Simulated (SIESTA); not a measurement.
Crystal: BaO.

```
Ba O
1.0
     0.00000    2.75000    2.75000
     2.75000    0.00000    2.75000
     2.75000    2.75000    0.00000
Ba O
1 1
Direct
  0.00000 0.00000 0.00000
  0.50000 0.50000 0.50000
```

Base run:

* Program: SIESTA 5.4.2
* Functional: BLYP
* Potentials or basis: PseudoDojo 0.4 standard (PBE files)
* Basis: DZP (energy shift 0.003 Ry; two zetas on semicore shells; d shell added on Ba)
* Grid cutoff: 800 Ry
* Energy shift: 0.003 Ry
* k mesh: 8 × 8 × 8
* Occupations: fermi-dirac, width 0.05 eV
* Spin: no spin polarisation

Its results: band gap on the k mesh 2.02 eV, direct; pressure 7.7 GPa.

Task: The run is repeated on the same cell with these changes: functional from BLYP to AM05; potentials or basis from PseudoDojo 0.4 standard (PBE files) to PseudoDojo 0.4 standard (PBEsol files). What comes out?

Result: Band gap on the k mesh 1.85 eV, direct; pressure 1.5 GPa.

Caveats: this set's barium file shifts pressures by up to 1 GPa against other sets; the potentials were made for another functional, which shifts forces and pressure; spin-orbit coupling is left out, which moves the levels of the heavy elements; the basis of atomic orbitals isn't converged, which shifts pressures, moduli and gaps.

Wall-clock times with 2 atoms in the input: BLYP band structure, 35 s; AM05 band structure, 37 s. They ran on one thread of Intel Xeon 6975P-C (Granite Rapids). Launch command: `siesta < BaO.fdf > BaO.out 2>&1`. Each time covers all that its run computed. The hosts were shared with other jobs.
